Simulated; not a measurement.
Runs of the program on WN2. It takes space group P-6m2 (No. 187, hexagonal). Conventional cell: a = 2.916 Å, b = 2.916 Å, c = 3.901 Å, α = 90.00°, β = 90.00°, γ = 120.00°. W (site symmetry -6m2) has 6 N at 2.09 Å as nearest neighbours. N (site symmetry 3m) has 1 N at 1.42 Å as nearest neighbours. The cell comes from a database or a generator and needn't be the stable form of this composition.

```csv
level,cutoff (eV),pressure (GPa),largest force (eV/Å)
r2SCAN,500,(a),(b)
LDA,420,(c),0.09
BLYP,420,15.0,0.11
revPBE,420,6.9,-
RPBE,420,8.3,0.01
```

Alike in all rows: task band structure; potentials or basis built-in PAW; no spin polarisation; cell as given; k mesh 10 × 10 × 7; smearing fermi-dirac 0.05 eV.

Problem. Fill in the values left out.

Solution. (a) -2.5; (b) 0.07; (c) -12.9.

Caveats: the PAW data sets come from PBE, with cores solved anew for the run's functional, which leaves a small shift of forces and pressure.

Runs at the PBE level aren't shown here.

Time and hardware: 5 timed runs behind this (inputs of 3 atoms) took 3.9 to 6.6 s of wall time each (median 4.5 s), on 2 threads of Intel Xeon at 2.7 GHz. The hosts were shared, and the program was a development build.
